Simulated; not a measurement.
Input and command of a plane-wave DFT calculation:

```yaml
crystal:
  lattice:
    - [2.8756580232, 0.0, 0.0]
    - [-1.4378290116, 2.4903929007, 0.0]
    - [0.0, 0.0, 2.8232769862]
  atoms:
    - { symbol: Nb, position: [0.3333333333, 0.6666666667, 0.5] }
    - { symbol: "N", position: [0.0, 0.0, 0.0] }
basis:
  ecutwfc: 420
kpoints:
  mp_grid: { grid: [6, 6, 6] }
hamiltonian:
  xc: pbesol
scf:
  occupations: { method: gaussian, width: 0.1 }
  lower_state_search: "off"
output:
  forces: true
  stress: true
  eigenvalues: true
  populations: true
magnetization:
  spin_polarized: true
```

```bash
dft run input.yaml --threads 1 --pin off --max-ram 2560MiB --backend cpu --events-out ev --progress --plain --runs-dir out
```

Processor: Intel(R) Xeon(R) Processor @ 2.70GHz, 1 thread, on a host shared with other jobs.

Problem. How long does it run, and how much memory does it take?

Solution. About 2 s on 1 thread of Intel(R) Xeon(R) Processor @ 2.70GHz, on a shared host, peak memory 0.3 GiB. It solves 15 bands at 28 k points (the mesh reduced by symmetry) with about 405 plane waves, in 10 SCF iterations.
